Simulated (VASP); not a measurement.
# CsPbF3 in VASP 6.6.1, single-point calculation

INCAR

```
SIGMA = 0.02
LCHARG = .FALSE.
IBRION = -1
ISMEAR = -1
GGA = PE
NSW = 0
NBANDS = 30
ISIF = 2
LASPH = .TRUE.
LWAVE = .FALSE.
LREAL = .FALSE.
NELM = 92
EDIFF = 1E-7
PREC = Accurate
ENCUT = 520
```

KPOINTS

```
KPOINTS created by Atomic Simulation Environment
0
Gamma
6 6 6
0 0 0
```

POSCAR

```
Cs Pb F
 1.0000000000000000
    -0.0000000000000000    4.8343270000000000    0.0000000000000000
     4.8343270000000000   -0.0000000000000000    0.0000000000000000
     0.0000000000000000    0.0000000000000000    4.8343270000000000
 Cs  Pb  F
   1   1   3
Cartesian
  2.4171635000000000  2.4171635000000000  2.4171635000000000
  0.0000000000000000  0.0000000000000000 -0.0000000000000000
  2.4171635000000000 -0.0000000000000000  0.0000000000000000
 -0.0000000000000000  2.4171635000000000  0.0000000000000000
 -0.0000000000000000 -0.0000000000000000  2.4171635000000000
```

The recommended PBE PAW datasets give the neutral cell 44 valence electrons.

Command

```
mpirun -np 1 vasp_std
```

Standard output (part)

```
|     EEEEEEE  RRRRRR   RRRRRR   OOOOOOO  RRRRRR      ###     ###     ###     |
|     E        R     R  R     R  O     O  R     R     ###     ###     ###     |
|     E        R     R  R     R  O     O  R     R     ###     ###     ###     |
|     EEEEE    RRRRRR   RRRRRR   O     O  RRRRRR       #       #       #      |
|     E        R    R   R    R   O     O  R    R      ###     ###     ###     |
|     EEEEEEE  R     R  R     R  OOOOOOO  R     R     ###     ###     ###     |
|     ERROR: the triple product of the basis vectors is negative exchange     |
|     two basis vectors                                                       |
|       ---->  I REFUSE TO CONTINUE WITH THIS SICK JOB ... BYE!!! <----       |
```

VASP stopped before the first electronic step.

The fault: left-handed cell vectors.

The run took about 0.8 s on one core of a shared host (Intel Xeon Platinum 8488C).
